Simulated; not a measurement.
The system is CuO.

```xyz
6
Lattice="4.1609 0.0000 0.0000 0.0000 4.1609 0.0000 0.0000 0.0000 3.8876" Properties=species:S:1:pos:R:3 pbc="T T T"
Cu    2.0805    0.0000    1.9438
Cu    0.0000    2.0805    1.9438
Cu    0.0000    0.0000    0.0000
O     0.0000    0.0000    1.9438
O     2.0805    0.0000    0.0000
O     0.0000    2.0805    0.0000
```

Measurements of this composition are mostly on another form, of space group No. 15.

Base run:

| Property | Result |
| --- | --- |
| Program | unnamed code |
| Functional | PBEsol |
| Potentials or basis | built-in PAW |
| Cutoff | 420 eV (not typed: the program's choice for these potentials) |
| k mesh | 7 × 7 × 7 |
| Occupations | fermi-dirac, width 0.05 eV |
| Spin | no spin polarisation |

Its results: band gap on the k mesh none (metal or under the smearing width); pressure -5.5 GPa.

Problem. The run is repeated on the same cell with these changes: hubbard terms from none to Cu d U = 5.3 eV; hubbard projectors from none to ortho-atomic (the default). What comes out?

Solution. Band gap on the k mesh none (metal or under the smearing width); pressure -2.4 GPa.

Caveats: an odd number of electrons without spin polarisation forces a metal; a magnetic or distorted state may lie lower; the run has no spin polarisation; the PAW data sets come from PBE, with cores solved anew for the run's functional, which leaves a small shift of forces and pressure; semilocal functionals often make such compounds metallic where correlation or magnetic order opens a gap, which also shifts bond lengths (some runs); U without spin polarisation on a metal has little footing (some runs).

Time and hardware: of two timed runs behind this (inputs of 6 atoms), the shorter needed 15 s of wall time and the longer 16 s, on 2 threads of Arm Neoverse V1 or Arm Neoverse V2. Of these: PBEsol+U band structure, 16 s. Launch command: `dft run input.yaml --threads 2 --pin off --max-ram 5632MiB --backend cpu --events-out ev --progress --plain --runs-dir out`. The hosts were shared, so the times are rough. The program was a development build.
